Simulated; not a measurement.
A crystal relaxed with r2SCAN+rVV10 in a plane-wave code has space group R-3:H (No. 148) and a = 4.957 Å, c = 13.785 Å.

| atom | site | x | y | z |
| --- | --- | --- | --- | --- |
| Xx | 6c | 0.3333 | 0.6667 | 0.0339 |
| Ge | 6c | 0.0000 | 0.0000 | 0.1561 |
| O | 18f | 0.6948 | 0.6515 | 0.0901 |

With r2SCAN the valence top lies at k = (-0.073, 0.062, -0.255) and the conduction bottom at Γ, 3.25 eV higher; the smallest vertical gap, at Γ, is 3.42 eV. HSE06 gives an indirect gap of 4.49 eV, from k = (-0.073, 0.062, -0.255) to Γ; the least direct gap is 4.68 eV at Γ. PBE0 gives an indirect gap of 5.21 eV, from k = (-0.073, 0.062, -0.255) to Γ; the least direct gap is 5.40 eV at Γ. Meshes: r2SCAN 6×6×6, HSE06 4×4×4, PBE0 4×4×4.

Task: Which element is Xx?
A. Zn
B. Cd
C. Mg
D. Hg

Result: A. Xx is Zn: ZnGeO3 (R-3) from a database of computed structures. Zn has 6 O at 1.99–2.28 Å; Ge has 6 O at 1.87–1.93 Å; O has 2 Ge at 1.87–1.93 Å and 2 Zn at 1.99–2.28 Å.

No spin polarisation and no zero-point or thermal motion.

The runs are scalar-relativistic, without spin-orbit coupling.

Where an edge lies off the special points, it is a point of the mesh or the k point where a search put PBE's edge or least direct gap, reused for the other functionals, whose own edges may lie a little apart.

Coordinates of k points refer to the reciprocal vectors of the primitive cell of the runs.

The meshes of the hybrids are coarse, so their gaps aren't converged to the digits shown.

Time and hardware: 6 timed runs behind this (inputs of 10 atoms) took 12 s to 5 min of wall time each (median 87 s), on 4 threads of Intel Xeon at 2.5 GHz (Skylake/Cascade Lake). Of these: PBE band structure, 12 s; r2SCAN single point, 18 s; r2SCAN+rVV10 relaxation, 1.9 min; PBE0 single point, 5 min; HSE06 single point, 5 min. Each time covers all that its run computed. The hosts were shared, so the times are rough. The program was a development build.
